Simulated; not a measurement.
# NiH (Fm-3m): convergence with wavefunction cutoff

Aim: find how far wavefunction cutoff must go before the results for NiH settle, at PBE. This setting moves, with any that are tied to it; all else stays.

All numbers are computed with an electronic-structure code; they aren't measurements. Logs are shortened: lines on timing, memory, paths and dates and some standing lists are left out, and cuts for length are marked.

## (1) The structure

Symmetry: Fm-3m, No. 225, cubic system. Conventional cell: a = 3.677 Å, b = 3.677 Å, c = 3.677 Å, α = 90.00°, β = 90.00°, γ = 90.00°. Ni (site symmetry m-3m) is surrounded by 6 H at 1.84 Å. Around H (site symmetry m-3m) lie 6 Ni at 1.84 Å.

The cell comes from a database or a generator and needn't be the stable form of this composition.

## (2) With wavefunction cutoff 400 eV

Contents of input.yaml:

```yaml
crystal:
  lattice:
    - [0.0, 1.8386712457, 1.8386712457]
    - [1.8386712457, 0.0, 1.8386712457]
    - [1.8386712457, 1.8386712457, 0.0]
  atoms:
    - { symbol: Ni, position: [0.0, 0.0, 0.0], spin: 1.0 }
    - { symbol: H, position: [0.5, 0.5, 0.5] }
hamiltonian:
  xc: pbe
  pseudopotentials: { kind: nc, accuracy: standard }
magnetization:
  spin_polarized: true
kpoints:
  mp_grid: { grid: [10, 10, 10] }
scf:
  occupations: { method: gaussian, width: 0.1 }
output:
  forces: true
  stress: true
  eigenvalues: true
basis:
  ecutwfc: "400 eV"
```

Potentials or basis: PseudoDojo standard (PBE files).

On the command line:

```bash
dft run input.yaml --threads 2 --pin off --max-ram 5632MiB --backend cpu --events-out ev --progress --plain --runs-dir out
```

The program printed:

```text
Warning: basis.ecutwfc = 400 eV is below the records' recommended 1333.357926 eV, and the density's cutoff is lower with it unless basis.ecutrho_ratio is high enough to keep the records' density cutoff: compare with a run at a higher cutoff
Warning: RAYON_NUM_THREADS=2 ignored (pool sized by the plan → 2); use --threads N
Engine: dft, aarch64-unknown-linux-gnu
Pseudopotentials: kind: nc
Pseudopotential: Ni, nc, valence charge 18, recommended cutoff 1333.357926 eV (normal), Ni.nc.paw (PseudoDojo's, or run here from an input of PseudoDojo's; its table is named by hamiltonian.pseudopotentials.accuracy)
Pseudopotential: H, nc, valence charge 1, recommended cutoff 979.609905 eV (normal), H.nc.paw (PseudoDojo's, or run here from an input of PseudoDojo's; its table is named by hamiltonian.pseudopotentials.accuracy)
Functional definition: PBE
  parameter kappa = 0.804
  parameter beta = 0.06672455060314922
  exchange = pbe_x(kappa = kappa, mu = beta*pi^2/3)
  correlation = pbe_c(beta = beta)
Crystal: 2 atoms, lattice volume = 12.432 Å³
Basis set: ecut = 400 eV, 229 PW (Γ), exchange–correlation on 36×36×36 points (8 copies of the dense FFT grid, shifted against one another)
Bands: 14, of which v1, the nominal top of the filled ones, is band 10 counted from 1 (9 counted from 0)
Symmetry: 48 space group operations
Space group: Fm-3m (ITA 225), of the structure as read, at distance tolerance 2.3e-5 Å
Magnetic group: BNS 225.116 (UNI 1618), of the structure as read, at distance tolerance 2.3e-5 Å
k-points: 47 of 1000
Non-local potential: Ni, projectors of the file, l = 0: 2, l = 1: 2, l = 2: 2
Non-local potential: H, projectors of the file, l = 0: 2, l = 1: 1
Initial density: superposition of atomic densities (chi_scale 0.1, normalization cell)
Starting moments: Σ|m| = 1 μB on 1 of 2 sites
Initial wavefunctions: pseudopotential atomic-orbital guess
Functional: x = pbe(κ = 0.804, μ = 0.2195149727645171), c = pbe(β = 0.06672455060314922)
SCF iter   1: F=—  HF=-4451.822256 eV  |F-HF|=—  |Δ(HF+E_count)|=         —  Δρ=8.64e-1 (↑8.64e-1 ↓6.80e-1)  dr2=1.40e2  dr2_m=1.03e0  M=0.431 μB ∫|m|=0.458 μB  β_m=0.30  ethr=3.10e-3  ⟨swp⟩=5.4  Hψ=7378  notcnv=0
preconditioner: auto → none  [metal: Δε(μ)=0.086 eV  Ē_g=13.447 eV  σ=0.100 eV  W_gap=0.40  n_scr=0 (ndim 8)  ℏωp=34.9 eV  f_vac=0.000  D(μ)=1.45/eV (n_scr^D=14)]
SCF iter   2: F=—  HF=-4404.401496 eV  |F-HF|=—  |Δ(HF+E_count)|=    4.74e1  Δρ=4.63e-1 (↑4.63e-1 ↓3.58e-1)  dr2=1.63e1  dr2_m=4.77e-1  M=0.415 μB ∫|m|=0.441 μB  β_m=0.30  ethr=3.10e-3  ⟨swp⟩=4.0  Hψ=4390  notcnv=0  defer=18
spin-set hold released at iteration 2 (site moments show no strong build): the magnetisation degrees of freedom join the quasi-Newton model from the next iteration; the mixer history was kept
SCF iter   3: F=—  HF=-4398.054773 eV  |F-HF|=—  |Δ(HF+E_count)|=    6.35e0  Δρ=2.63e-1 (↑2.63e-1 ↓2.14e-1)  dr2=4.45e0  dr2_m=2.97e-1  M=0.286 μB ∫|m|=0.318 μB  β_m=0.26  ethr=3.10e-3  ⟨swp⟩=3.0  Hψ=3587  notcnv=0  defer=25
SCF iter   4: F=—  HF=-4395.950554 eV  |F-HF|=—  |Δ(HF+E_count)|=    2.10e0  Δρ=5.99e-2 (↑5.99e-2 ↓4.30e-2)  dr2=1.34e-1  dr2_m=6.12e-2  M=0.269 μB ∫|m|=0.291 μB  β_m=0.39  ethr=3.10e-3  ⟨swp⟩=2.2  Hψ=3144  notcnv=0  defer=27
SCF iter   5: F=—  HF=-4395.911487 eV  |F-HF|=—  |Δ(HF+E_count)|=   3.91e-2  Δρ=1.44e-2 (↑1.17e-2 ↓1.44e-2)  dr2=6.30e-3  dr2_m=1.36e-2  M=0.243 μB ∫|m|=0.264 μB  β_m=0.56  ethr=7.08e-4  ⟨swp⟩=2.0  Hψ=2827  notcnv=0  defer=28
SCF iter   6: F=—  HF=-4395.913132 eV  |F-HF|=—  |Δ(HF+E_count)|=   1.64e-3  Δρ=5.01e-3 (↑4.76e-3 ↓5.01e-3)  dr2=1.60e-4  dr2_m=2.59e-3  M=0.212 μB ∫|m|=0.231 μB  β_m=0.78  ethr=3.32e-5  ⟨swp⟩=2.0  Hψ=1549  notcnv=0  defer=28
SCF iter   7: F=—  HF=-4395.914441 eV  |F-HF|=—  |Δ(HF+E_count)|=   1.31e-3  Δρ=2.09e-3 (↑2.09e-3 ↓1.38e-3)  dr2=5.36e-5  dr2_m=3.30e-4  M=0.173 μB ∫|m|=0.187 μB  β_m=0.89  ethr=8.41e-7  ⟨swp⟩=2.0  Hψ=1996  notcnv=0  defer=28
SCF iter   8: F=—  HF=-4395.914708 eV  |F-HF|=—  |Δ(HF+E_count)|=   2.67e-4  Δρ=8.55e-4 (↑8.08e-4 ↓8.55e-4)  dr2=1.87e-6  dr2_m=7.76e-5  M=0.151 μB ∫|m|=0.162 μB  β_m=0.95  ethr=2.82e-7  ⟨swp⟩=2.1  Hψ=2030  notcnv=0  defer=28
SCF iter   9: F=—  HF=-4395.914045 eV  |F-HF|=—  |Δ(HF+E_count)|=   6.63e-4  Δρ=2.96e-4 (↑2.96e-4 ↓2.76e-4)  dr2=4.22e-8  dr2_m=9.29e-6  M=0.130 μB ∫|m|=0.139 μB  β_m=0.97  ethr=9.82e-9  ⟨swp⟩=3.2  Hψ=2605  notcnv=0  defer=28
SCF iter  10: F=—  HF=-4395.914062 eV  |F-HF|=—  |Δ(HF+E_count)|=   1.74e-5  Δρ=2.68e-5 (↑2.68e-5 ↓2.67e-5)  dr2=6.34e-8  dr2_m=5.08e-8  M=0.115 μB ∫|m|=0.123 μB  β_m=0.99  ethr=2.22e-10  ⟨swp⟩=8.5  Hψ=7988  notcnv=0
SCF iter  11: F=—  HF=-4395.914062 eV  |F-HF|=—  |Δ(HF+E_count)|=   8.82e-8  Δρ=7.57e-6 (↑7.57e-6 ↓2.01e-6)  dr2=5.49e-9  dr2_m=1.62e-9  M=0.114 μB ∫|m|=0.121 μB  β_m=0.92  ethr=2.22e-10  ⟨swp⟩=4.4  Hψ=4655  notcnv=0
SCF iter  12: F=—  HF=-4395.914062 eV  |F-HF|=—  |Δ(HF+E_count)|=  2.50e-10  Δρ=3.23e-6 (↑3.23e-6 ↓2.70e-6)  dr2=3.91e-11  dr2_m=9.99e-10  M=0.114 μB ∫|m|=0.121 μB  β_m=0.96  ethr=2.89e-11  ⟨swp⟩=2.5  Hψ=2820  notcnv=0
SCF iter  13: F=—  HF=-4395.914062 eV  |F-HF|=—  |Δ(HF+E_count)|=   2.03e-9  Δρ=1.34e-6 (↑1.34e-6 ↓1.15e-6)  dr2=3.78e-12  dr2_m=1.76e-10  M=0.114 μB ∫|m|=0.121 μB  β_m=0.93  ethr=1.00e-12  ⟨swp⟩=3.0  Hψ=2959  notcnv=0
SCF iter  14: F=-4395.914062 eV  HF=-4395.914062 eV  |F-HF|=4.55e-12  |Δ(HF+E_count)|=  3.97e-10  Δρ=3.34e-7 (↑3.34e-7 ↓3.04e-7)  dr2=7.27e-14  dr2_m=1.16e-11  M=0.114 μB ∫|m|=0.121 μB  ethr=1.00e-12  ⟨swp⟩=2.0  Hψ=2593  notcnv=0
SCF 1 converged in 14 iterations: F = -4395.914062 eV  dr2 = 7.27e-14
SCF converged after 14 iterations
Magnetization: 0.1138 μB (9.5569 up, 9.4431 down)
Absolute magnetization: 0.1213 μB (∫|ρ↑−ρ↓|)
Spin contamination: 0.0001 ħ² per cell (⟨S²⟩ above its minimum at these occupations)
Per-site moments (μB) at R_I (Å): [(0.10655450339001557, 0.75845188885125), (-0.0012561855837310645, 0.75845188885125)]
Free energy (F): -4395.914062 eV
Harris-Foulkes:  -4395.914062 eV  (|F-HF|=4.55e-12)
Internal energy: -4395.906726 eV  (E = F + TS)
E sigma→0 (E₀):  -4395.910394 eV
Entropy (-TS):   -0.007336 eV (-3.668 meV/atom)
Fermi energy:    19.636563 eV
--- Per-component energies (eV) ---
  E_band       = -409.103990
  E_kinetic    = 1762.248145
  E_local      = -3184.371714  (includes V_loc(G=0)·N_el)
  E_nonlocal   = -442.178954
  E_hartree    = 1008.703140
  E_xc         = -546.089384
  E_vxc        = -562.207734  (∫ρ·V_xc dr)
  E_ewald      = -2994.217959
  E_smearing   = -0.007336  (= −TS)
  E_closure    = -0.000000  (closes the sum)
  Σ components = -4395.914062   (vs F -4395.914062, Δ=0.00e0)
--- Forces (eV/Å), atoms counted from 1 ---
  atom   1  Ni     0.00000000     0.00000000    -0.00000000
  atom   2  H      0.00000000    -0.00000000    -0.00000000
  max |Σ_I F_I| component: 8.55e-31 eV/Å
--- Stress (GPa, compression-positive) ---
      -78.957273      -0.000000      -0.000000
        0.000000     -78.957273      -0.000000
        0.000000       0.000000     -78.957273
  P = ⅓ Tr σ = -78.9573 GPa (-789.573 kbar)
--- Band table (eV; the first three rows and the last of 94) ---
  k-point 0 ↑: bands = ["-115.2617", "-58.7861", "-58.7861", "-58.7861", "5.5859", "17.1184", "17.1184", "17.1184", "18.2924", "18.2924", "33.7244", "40.6384", "40.6384", "40.6384"]
  k-point 1 ↑: bands = ["-115.2683", "-60.0119", "-60.0119", "-58.3528", "5.9576", "16.0834", "16.0834", "16.4810", "18.4416", "18.4416", "32.0447", "39.6263", "40.4501", "40.4501"]
  k-point 2 ↑: bands = ["-115.2680", "-59.2483", "-59.2483", "-58.3120", "7.0293", "16.2216", "16.7709", "16.7709", "18.9117", "18.9117", "29.0267", "37.5140", "40.6710", "40.6710"]
  k-point 46 ↓: bands = ["-115.1936", "-58.7080", "-58.5655", "-58.4536", "11.9929", "16.3657", "16.7463", "18.2262", "19.4025", "24.0548", "24.7920", "25.3952", "26.6756", "40.8294"]
```

Wall time 0.98 s (2 threads of Arm Neoverse V1, shared host); peak memory 0.22 GiB.

What came out:

```yaml
Free_energy: -4395.9141 eV
Pressure: -79.0 GPa
Band_gap_on_the_k_mesh: none (metal or under the smearing width)
Net_moment: 0.11 μB per cell
Absolute_moment: 0.12 μB per cell
Site_moments: Ni +0.11; H -0.00 μB
```

## (3) With wavefunction cutoff 500 eV

Changes to input.yaml since step 2:

```diff
@@ -22,2 +22,2 @@
 basis:
-  ecutwfc: "400 eV"
+  ecutwfc: "500 eV"
```

Potentials or basis: PseudoDojo standard (PBE files).

On the command line:

```bash
dft run input.yaml --threads 2 --pin off --max-ram 5632MiB --backend cpu --events-out ev --progress --plain --runs-dir out
```

Run time: 1 s. Hardware: 2 threads of Arm Neoverse V1, shared host; peak memory 0.23 GiB.

What came out:

```
Free energy            : -4489.2545 eV
Pressure               : -72.8 GPa
Band gap on the k mesh : none (metal or under the smearing width)
Net moment             : 0.00 μB per cell
Absolute moment        : 0.00 μB per cell
```

## (4) With wavefunction cutoff 600 eV

Changes to input.yaml since step 3:

```diff
@@ -22,2 +22,2 @@
 basis:
-  ecutwfc: "500 eV"
+  ecutwfc: "600 eV"
```

On the command line:

```bash
dft run input.yaml --threads 2 --pin off --max-ram 5632MiB --backend cpu --events-out ev --progress --plain --runs-dir out
```

Run time: 2.2 s. Hardware: 2 threads of Arm Neoverse V1, shared host; peak memory 0.24 GiB.

What came out:

| Quantity | Value |
| --- | --- |
| Free energy | -4538.9769 eV |
| Pressure | -51.1 GPa |
| Band gap on the k mesh | none (metal or under the smearing width) |
| Net moment | 0.00 μB per cell |
| Absolute moment | 0.00 μB per cell |

## (5) With wavefunction cutoff 700 eV

Changes to input.yaml since step 4:

```diff
@@ -22,2 +22,2 @@
 basis:
-  ecutwfc: "600 eV"
+  ecutwfc: "700 eV"
```

On the command line:

```bash
dft run input.yaml --threads 2 --pin off --max-ram 5632MiB --backend cpu --events-out ev --progress --plain --runs-dir out
```

Run time: 1.7 s. Hardware: 2 threads of Arm Neoverse V1, shared host; peak memory 0.25 GiB.

What came out:

```
Free energy            : -4564.4322 eV
Pressure               : 24.6 GPa
Band gap on the k mesh : none (metal or under the smearing width)
Net moment             : 0.00 μB per cell
Absolute moment        : 0.00 μB per cell
```

## (6) With wavefunction cutoff 850 eV

Changes to input.yaml since step 5:

```diff
@@ -22,2 +22,2 @@
 basis:
-  ecutwfc: "700 eV"
+  ecutwfc: "850 eV"
```

Potentials or basis: PseudoDojo standard (PBE files).

On the command line:

```bash
dft run input.yaml --threads 2 --pin off --max-ram 5632MiB --backend cpu --events-out ev --progress --plain --runs-dir out
```

Run time: 2.3 s. Hardware: 2 threads of Arm Neoverse V1, shared host; peak memory 0.26 GiB.

Results (log left out):

| Property | Result |
| --- | --- |
| Free energy | -4578.3434 eV |
| Pressure | 4.3 GPa |
| Band gap on the k mesh | none (metal or under the smearing width) |
| Net moment | 0.00 μB per cell |
| Absolute moment | 0.00 μB per cell |

## (7) With wavefunction cutoff 1000 eV

Changes to input.yaml since step 6:

```diff
@@ -22,2 +22,2 @@
 basis:
-  ecutwfc: "850 eV"
+  ecutwfc: "1000 eV"
```

On the command line:

```bash
dft run input.yaml --threads 2 --pin off --max-ram 5632MiB --backend cpu --events-out ev --progress --plain --runs-dir out
```

Run time: 2.6 s. Hardware: 2 threads of Arm Neoverse V1, shared host; peak memory 0.27 GiB.

The run converged. Its results:

| Item | Value |
| --- | --- |
| Free energy | -4581.3191 eV |
| Pressure | 7.9 GPa |
| Band gap on the k mesh | none (metal or under the smearing width) |
| Net moment | 0.00 μB per cell |
| Absolute moment | 0.00 μB per cell |

## (8) With wavefunction cutoff 1200 eV

Changes to input.yaml since step 7:

```diff
@@ -22,2 +22,2 @@
 basis:
-  ecutwfc: "1000 eV"
+  ecutwfc: "1200 eV"
```

On the command line:

```bash
dft run input.yaml --threads 2 --pin off --max-ram 5632MiB --backend cpu --events-out ev --progress --plain --runs-dir out
```

Wall time 3.5 s (2 threads of Arm Neoverse V1, shared host); peak memory 0.3 GiB.

The run converged. Its results:

- Free energy: -4581.7354 eV
- Pressure: 7.8 GPa
- Band gap on the k mesh: none (metal or under the smearing width)
- Net moment: 0.00 μB per cell
- Absolute moment: 0.00 μB per cell

## (9) With wavefunction cutoff 1400 eV

Changes to input.yaml since step 8:

```diff
@@ -22,2 +22,2 @@
 basis:
-  ecutwfc: "1200 eV"
+  ecutwfc: "1400 eV"
```

Potentials or basis: PseudoDojo standard (PBE files).

On the command line:

```bash
dft run input.yaml --threads 2 --pin off --max-ram 5632MiB --backend cpu --events-out ev --progress --plain --runs-dir out
```

Run time: 6 s. Hardware: 2 threads of Arm Neoverse V1, shared host; peak memory 0.32 GiB.

It converged, with:

* Free energy: -4581.7431 eV
* Pressure: 7.8 GPa
* Band gap on the k mesh: none (metal or under the smearing width)
* Net moment: 0.00 μB per cell
* Absolute moment: 0.00 μB per cell

## (10) With wavefunction cutoff 1700 eV

Changes to input.yaml since step 9:

```diff
@@ -22,2 +22,2 @@
 basis:
-  ecutwfc: "1400 eV"
+  ecutwfc: "1700 eV"
```

On the command line:

```bash
dft run input.yaml --threads 2 --pin off --max-ram 5632MiB --backend cpu --events-out ev --progress --plain --runs-dir out
```

Wall time 6.5 s (2 threads of Arm Neoverse V1, shared host); peak memory 0.36 GiB.

Results (log left out):

| Item | Value |
| --- | --- |
| Free energy | -4581.7436 eV |
| Pressure | 7.8 GPa |
| Band gap on the k mesh | none (metal or under the smearing width) |
| Net moment | 0.00 μB per cell |
| Absolute moment | 0.00 μB per cell |

## (11) The series at a glance

```csv
wavefunction cutoff,"energy less the tightest run, at zero smearing (meV/atom)",pressure (GPa),absolute moment (μB),SCF cycles,CPU time (s),peak memory (GiB)
400 eV,92915.37,-78.96,0.12,14,1.8,0.22
500 eV,46244.52,-72.77,0.00,14,1.9,0.23
600 eV,21383.00,-51.14,0.00,15,3.5,0.24
700 eV,8655.61,24.61,0.00,16,3.1,0.25
850 eV,1700.04,4.30,0.00,16,4.5,0.26
1000 eV,212.27,7.89,0.00,17,4.9,0.27
1200 eV,4.12,7.79,0.00,17,6.8,0.3
1400 eV,0.26,7.82,0.00,17,11,0.32
1700 eV,0.00,7.82,0.00,17,13,0.36
```

Against the tightest run, the energy stays within 1 meV/atom from 1400 eV on; the pressure stays within 0.1 GPa from 1000 eV on; the absolute moment stays within 0.02 μB from 500 eV on. The tightest run that finished is the yardstick and may itself not be fully converged.

Caveats: the starting moments weren't kept.
